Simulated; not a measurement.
Crystal: Ag2S.

```
Ag S
1.0
     0.00000    3.12399    3.12399
     3.12399    0.00000    3.12399
     3.12399    3.12399    0.00000
Ag S
2 1
Direct
  0.25000 0.25000 0.25000
  0.75000 0.75000 0.75000
  0.00000 0.00000 0.00000
```

The cell is a database's computed one.

A run of the program on this cell left the log below. Logs are shortened: lines on timing, memory, paths and dates and some standing lists are left out, and cuts for length are marked.

```text
Warning: RAYON_NUM_THREADS=2 ignored (pool sized by the plan → 2); use --threads N
Engine: dft, x86_64-unknown-linux-gnu
Pseudopotentials: kind: paw
Pseudopotential: Ag, paw, valence charge 19, recommended cutoff 420 eV (normal), Ag.paw
Pseudopotential: S, paw, valence charge 6, recommended cutoff 420 eV (normal), S.paw
Functional definition: PBE
  parameter kappa = 0.804
  parameter beta = 0.06672455060314922
  exchange = pbe_x(kappa = kappa, mu = beta*pi^2/3)
  correlation = pbe_c(beta = beta)
Crystal: 3 atoms, lattice volume = 60.976 Å³
Basis set: ecut = 420 eV, 1243 PW (Γ), exchange–correlation on 60×60×60 points (8 copies of the dense FFT grid, shifted against one another)
Bands: 27, of which v1, the nominal top of the filled ones, is band 22 counted from 1 (21 counted from 0)
Symmetry: 48 space group operations
Space group: Fm-3m (ITA 225), of the structure as read, at distance tolerance 3.9e-5 Å
k-points: 20 of 343
Non-local potential: Ag, projectors of the file, l = 0: 3, l = 1: 2, l = 2: 2, l = 3: 1
Non-local potential: S, projectors of the file, l = 0: 2, l = 1: 2, l = 2: 2
PAW form: soft (Blöchl's): semilocal exchange-correlation on the pseudo side does not see the compensation charge
PAW one-centre angular grid: Ag, 590 points (default); XC on 64 Gauss nodes
PAW one-centre angular grid: S, 110 points (default); XC on 64 Gauss nodes
Initial density: superposition of atomic densities (neutral atoms: chi_scale 0, normalization atom), corrected by the library's trained network
Initial wavefunctions: pseudopotential atomic-orbital guess
Functional: x = pbe(κ = 0.804, μ = 0.2195149727645171), c = pbe(β = 0.06672455060314922)
SCF iter   1: F=—  HF=-16083.118736 eV  |F-HF|=—  |Δ(HF+E_count)|=         —  Δρ=2.01e-3  dr2=4.59e-3  ethr=1.77e-3  ⟨swp⟩=5.3  Hψ=2092  notcnv=0
preconditioner: auto → none  [insulator: Δε(μ)=0.222 eV  Ē_g=9.204 eV  σ=0.030 eV  W_gap=0.67  n_scr=14 (ndim 8)  ℏωp=25.2 eV  f_vac=0.069  D(μ)=0.30/eV (n_scr^D=0)  ε∞_Penn≈8.5]
SCF iter   2: F=—  HF=-16083.118841 eV  |F-HF|=—  |Δ(HF+E_count)|=   1.05e-4  Δρ=1.52e-3  dr2=1.67e-3  ethr=1.04e-5  ⟨swp⟩=2.0  Hψ=1061  notcnv=0  defer=18
SCF iter   3: F=—  HF=-16083.118412 eV  |F-HF|=—  |Δ(HF+E_count)|=   4.29e-4  Δρ=3.68e-4  dr2=4.77e-5  ethr=3.80e-6  ⟨swp⟩=2.0  Hψ=765  notcnv=0  defer=18
SCF iter   4: F=—  HF=-16083.118419 eV  |F-HF|=—  |Δ(HF+E_count)|=   6.77e-6  Δρ=1.38e-4  dr2=5.46e-6  ethr=1.08e-7  ⟨swp⟩=2.0  Hψ=746  notcnv=0  defer=18
iter 5 did not close the SCF: its close was put off for the readings that it lacked (scf_convergence_deferred on its scf_iter line)
SCF iter   5: F=-16083.118427 eV  HF=-16083.118427 eV  |F-HF|=2.05e-7  |Δ(HF+E_count)|=   7.78e-6  Δρ=1.96e-5  dr2=8.19e-8  ethr=1.24e-8  ⟨swp⟩=2.1  Hψ=826  notcnv=0  defer=18
SCF iter   6: F=-16083.118427 eV  HF=-16083.118427 eV  |F-HF|=8.23e-9  |Δ(HF+E_count)|=   2.50e-7  Δρ=4.55e-6  dr2=9.77e-9  ethr=1.86e-10  ⟨swp⟩=8.9  Hψ=3426  notcnv=0
SCF 1 converged in 6 iterations: F = -16083.118427 eV  dr2 = 9.77e-9
  greatest PAW one-centre occupation: 1.000 electrons in one spin orbital (limit 2), on the Ag atom at site 1 (counted from 0), in its partial waves of l = 0
SCF converged after 6 iterations
Free energy (F): -16083.118427 eV
Harris-Foulkes:  -16083.118427 eV  (|F-HF|=8.23e-9)
Internal energy: -16083.118292 eV  (E = F + TS)
E sigma→0 (E₀):  -16083.118360 eV
Entropy (-TS):   -0.000135 eV (-0.045 meV/atom)
Fermi energy:    11.080296 eV
--- Per-component energies (eV) ---
  E_band       = -648.928732
  E_kinetic    = 1161.033541
  E_local      = -5848.223695  (includes V_loc(G=0)·N_el)
  E_nonlocal   = 192.870357
  E_hartree    = 2616.394905
  E_xc         = -464.342897
  E_vxc        = -553.850770  (∫ρ·V_xc dr)
  E_paw        = -8408.035108  (= ΣΔE_a)
  E_vpaw       = -833.555726  (= ΣTr[D̂ρ^β])
  E_aug_tail   = 0.000629  (compensation charges beyond the density's cutoff)
  E_ewald      = -5332.816025
  E_smearing   = -0.000135  (= −TS)
  E_closure    = 0.000000  (closes the sum)
  Σ components = -16083.118427   (vs F -16083.118427, Δ=0.00e0)
--- Forces (eV/Å), atoms counted from 1 ---
  atom   1  Ag     0.00000000    -0.00000000    -0.00000000
  atom   2  Ag     0.00000000    -0.00000000    -0.00000000
  atom   3  S     -0.00000000     0.00000000    -0.00000000
  max |Σ_I F_I| component: 8.10e-18 eV/Å
--- Stress (GPa, compression-positive) ---
       -0.348205       0.000000      -0.000000
       -0.000000      -0.348205      -0.000000
        0.000000      -0.000000      -0.348205
  P = ⅓ Tr σ = -0.3482 GPa (-3.482 kbar)
--- Band table (eV; the first three rows and the last of 20) ---
  k-point 0: bands = ["-80.0213", "-80.0160", "-43.5441", "-43.5441", "-43.5441", "-43.5160", "-43.5160", "-43.5160", "-2.1058", "5.5554", "5.5554", "5.5554", "6.4772", "6.4772", "8.0332", "8.0332", "8.0332", "8.5724", "8.5724", "9.8715", "11.0712", "11.0712", "11.0712", "15.5351", "15.5351", "15.5351", "19.3965"]
  k-point 1: bands = ["-80.0210", "-80.0163", "-43.5427", "-43.5427", "-43.5427", "-43.5174", "-43.5174", "-43.5174", "-2.0398", "5.5350", "5.6251", "5.6251", "6.5631", "6.5631", "7.9251", "7.9637", "7.9637", "8.4280", "8.4280", "9.6068", "10.9458", "10.9458", "11.2959", "15.0045", "15.9055", "15.9055", "20.1461"]
  k-point 2: bands = ["-80.0203", "-80.0170", "-43.5391", "-43.5388", "-43.5388", "-43.5215", "-43.5213", "-43.5213", "-1.8871", "5.5781", "5.8060", "5.8060", "6.8098", "6.8098", "7.6823", "7.7622", "7.7622", "8.0684", "8.0684", "8.8335", "10.7377", "10.7377", "11.6418", "14.9852", "16.5264", "16.5264", "19.6891"]
  k-point 19: bands = ["-80.0187", "-80.0185", "-43.5488", "-43.5465", "-43.5341", "-43.5263", "-43.5140", "-43.5119", "-1.6380", "5.6935", "5.9530", "6.3989", "6.9769", "7.0059", "7.5195", "7.5707", "7.7368", "7.8440", "7.8886", "7.9565", "9.1304", "9.3677", "14.4347", "15.5954", "15.7275", "16.6828", "19.5465"]
```

What input gives this log?

Single point with PBE, no spin polarisation. The files as run (others can give the same):

input.yaml
```yaml
crystal:
  lattice:
    - [0.0, 3.123988, 3.123988]
    - [3.123988, 0.0, 3.123988]
    - [3.123988, 3.123988, 0.0]
  atoms:
    - { symbol: Ag, position: [0.25, 0.25, 0.25] }
    - { symbol: Ag, position: [0.75, 0.75, 0.75] }
    - { symbol: S, position: [0.0, 0.0, 0.0] }
hamiltonian:
  xc: pbe
  pseudopotentials: { kind: paw }
kpoints:
  mp_grid: { grid: [7, 7, 7] }
scf:
  occupations: { method: gaussian, width: 0.03 }
output:
  forces: true
  stress: true
  eigenvalues: true
  write_density: true
  write_potential: true
  elf: true
  volumetric_format: npy
```

Potentials or basis: built-in PAW.
Run with:
```bash
$ dft run input.yaml --threads 2 --pin off --max-ram 5632MiB --backend cpu --events-out ev --progress --plain --runs-dir out
```

The PBE single point behind this (3 atoms in its input) took 1.3 s of wall time on 2 threads of Intel Xeon Platinum 8175M (Skylake/Cascade Lake), with a peak memory of 0.4 GiB. The host was shared with other jobs. The program was a development build.
